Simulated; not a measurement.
**Te2AuI: reading a single point**

```
Te Au I
1.0
     4.09819    0.00000    0.00000
     0.00000   12.70983    0.00000
     0.00000    0.00000    4.79031
Te Au I
4 2 2
Direct
  0.50000 0.08158 0.19745
  0.50000 0.41842 0.19745
  0.50000 0.91842 0.80255
  0.50000 0.58158 0.80255
  0.00000 0.00000 0.50000
  0.00000 0.50000 0.50000
  0.00000 0.25000 0.73103
  0.00000 0.75000 0.26897
```

The numbers come from plane-wave PAW DFT: PBE, no spin polarisation, 420 eV, 8×3×7 Γ-centred k points, fermi-dirac occupations (width 0.1 eV). Nothing was relaxed.

(1) How is the charge shared?

(2) What does the stress say?

(3) Which atom feels the largest force, and which way?

(4) What do density and ELF say about some of the short contacts?

(5) What is the formation energy?

(6) Is there a gap?

Origin: a database entry at a rescaled volume.

Results:

(1) Bader charges in e: Te +0.33, Au -0.25, I -0.41. In the mean Te gives up most and I takes most.

(2) The pressure is 1.4 GPa (compression positive), so with the atoms held at these fractions the cell would first expand.

(3) The largest is on Te2 (and as large on other atoms): 0.11 eV/Å, components (0.00, -0.09, -0.06). It makes 128° with the line to a nearest neighbour, Au6 at 2.72 Å.

(4) Te–Au at 2.72 Å: least valence density 0.46 e/Å³ and ELF 0.50 there. Te–Te at 2.81 Å: least valence density 0.44 e/Å³ and ELF 0.70 there. I–Au at 3.36 Å: least valence density 0.14 e/Å³ and ELF 0.13 there. Both are smooth PAW fields, read partly inside the augmentation spheres.

(5) -0.10 eV an atom against the elements' usual phases (free molecules for gases, crystals otherwise, with no correction for O₂ or N₂), so it is bound against them; other compounds may still compete. Relaxing would lower it.

(6) It is a metal, with about 0.6 states/eV a cell as the mean within 0.25 eV of the Fermi level, mostly Te p (65 %) and I p (19 %).

Timing: the run behind this (8 atoms in its input) took 2.5 min on one thread (processor not recorded). The program was a development build.
